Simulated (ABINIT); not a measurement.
# FeS2 (Marcasite) (Pnnm) in ABINIT: notebook, part 2 of 2

ABINIT 10.8.3 (patched build). The steps go on from the part before.

**3. Single point, LDA, collinear spin, ferromagnetic start**

run.abi reads:

```
pp_dirpath "./"
pseudos "Fe.LDA_PW-JTH.xml, S.LDA_PW-JTH.xml"

acell 8.3903839933 10.1856238117 6.36837704
rprim
     1.0000000000     0.0000000000     0.0000000000
     0.0000000000     1.0000000000     0.0000000000
     0.0000000000     0.0000000000     1.0000000000
ntypat 2
znucl 26 16
natom 6
typat 1 1 2 2 2 2
xcart
     2.2200000000     2.6950000000     1.6850000000
     0.0000000000     0.0000000000     0.0000000000
     3.1213200000     0.6737500000     1.6850000000
     3.5386800000     3.3687500000     0.0000000000
     1.3186800000     4.7162500000     1.6850000000
     0.9013200000     2.0212500000     0.0000000000 Angstrom
chkprim 0
chksymtnons 0
tolsym 1.0e-6

ecut 20.0
pawecutdg 40.0

kptopt 1
ngkpt 2 2 3
nshiftk 1
shiftk 0.0 0.0 0.0

ixc 7

nband 36
occopt 3
tsmear 0.00183747

nsppol 2
spinat
     0.0000000000     0.0000000000     3.0000000000
     0.0000000000     0.0000000000     3.0000000000
     0.0000000000     0.0000000000     0.0000000000
     0.0000000000     0.0000000000     0.0000000000
     0.0000000000     0.0000000000     0.0000000000
     0.0000000000     0.0000000000     0.0000000000

nstep 100
tolvrs 1.0e-9

iomode 3
prtwf 0
prtden 0
prteig 0
prtebands 0
enunit 1
```

Potentials or basis: JTH PAW LDA v2.0.

The run is started by

```console
$ abinit run.abi > log 2>&1
```

run.abo:

```text
.Version 10.8.3 of ABINIT
 Symmetries : space group Pn n m (# 58); Bravais oP (primitive ortho.)
================================================================================
 Values of the parameters that define the memory need of the present run
     intxc =       0    ionmov =       0      iscf =      17    lmnmax =      18
     lnmax =       6     mgfft =      45  mpssoang =       3    mqgrid =    3001
     natom =       6  nloc_mem =       2    nspden =       2   nspinor =       1
    nsppol =       2      nsym =       8    n1xccc =       1    ntypat =       2
    occopt =       3   xclevel =       1
       mpw =        2331          nfft =       43740          nkpt =           8
 PAW method is used; the additional fine FFT grid is defined by:
   mgfftf=        60    nfftf =    115200
================================================================================
================================================================================

--------------------------------------------------------------------------------
------------- Echo of variables that govern the present computation ------------
--------------------------------------------------------------------------------
 -outvars: echo values of preprocessed input variables --------
            acell      8.3903839933E+00  1.0185623812E+01  6.3683770400E+00 Bohr
              amu      5.58470000E+01  3.20660000E+01
          chkprim           0
      chksymtnons           0
             ecut      2.00000000E+01 Hartree
[... 298 lines left out ...]
...

 Cartesian components of stress tensor (hartree/bohr^3)
  sigma(1 1)=  3.80652613E-04  sigma(3 2)=  0.00000000E+00
  sigma(2 2)=  3.66843774E-04  sigma(3 1)=  0.00000000E+00
  sigma(3 3)=  3.51093856E-04  sigma(2 1)=  0.00000000E+00

-Cartesian components of stress tensor (GPa)         [Pressure= -1.0774E+01 GPa]
- sigma(1 1)=  1.11991865E+01  sigma(3 2)=  0.00000000E+00
- sigma(2 2)=  1.07929164E+01  sigma(3 1)=  0.00000000E+00
- sigma(3 3)=  1.03295379E+01  sigma(2 1)=  0.00000000E+00

== END DATASET(S) ==============================================================
================================================================================

 -outvars: echo values of variables after computation  --------
            acell      8.3903839933E+00  1.0185623812E+01  6.3683770400E+00 Bohr
           etotal     -2.9075594902E+02
            fcart     -0.0000000000E+00 -0.0000000000E+00 -0.0000000000E+00
                      -0.0000000000E+00 -0.0000000000E+00 -0.0000000000E+00
                       6.6894137356E-03  2.0749023160E-03 -0.0000000000E+00
                      -6.6894137356E-03  2.0749023160E-03 -0.0000000000E+00
                      -6.6894137356E-03 -2.0749023160E-03 -0.0000000000E+00
                       6.6894137356E-03 -2.0749023160E-03 -0.0000000000E+00
           strten      3.8065261277E-04  3.6684377370E-04  3.5109385649E-04
                       0.0000000000E+00  0.0000000000E+00  0.0000000000E+00
           xangst      2.2199999992E+00  2.6949999991E+00  1.6849999994E+00
                       7.5811951332E-10  9.1851209853E-10  5.7008591420E-10
                       3.1213199985E+00  6.7375000000E-01  1.6849999994E+00
                       3.5386799985E+00  3.3687499982E+00  5.7008591420E-10
                       1.3186800000E+00  4.7162499982E+00  1.6849999994E+00
                       9.0132000000E-01  2.0212500000E+00  5.7008591420E-10
             xred      5.0000000017E-01  5.0000000017E-01  5.0000000017E-01
                       1.7074763825E-10  1.7041040801E-10  1.6916495982E-10
                       7.0300000014E-01  1.2500000009E-01  5.0000000017E-01
                       7.9700000020E-01  6.2500000009E-01  1.6916495982E-10
                       2.9700000020E-01  8.7500000026E-01  5.0000000017E-01
                       2.0300000014E-01  3.7500000026E-01  1.6916495982E-10
 Calculation completed.
```

It took 65 s on 1 thread of Arm Neoverse V1, shared host; peak memory 0.13 GiB.

Results:

```yaml
Free_energy: -7911.8724 eV
Largest_force: 0.360 eV/Å
Band_gap_on_the_k_mesh: 1.01 eV, indirect (least direct gap 1.06 eV)
Net_moment: 0.00 μB per cell
Valence_electrons_inside_the_program's_atomic_spheres: Fe 14.66; S 3.58
```

Forces in eV/Å, atoms in the order of the input:
```
Fe   0.000  0.000  0.000
Fe   0.000  0.000  0.000
S    0.344  0.107  0.000
S   -0.344  0.107  0.000
S   -0.344 -0.107  0.000
S    0.344 -0.107  0.000
```

Caveat: the k mesh is coarse (spacing up to 0.71 Å⁻¹), so the values aren't converged; the cutoff is too short for stress, so the log's stress isn't used; the starting moments collapsed, and a magnetic state may lie lower; an odd mesh through Γ misses points on the zone boundary, where band edges often lie.
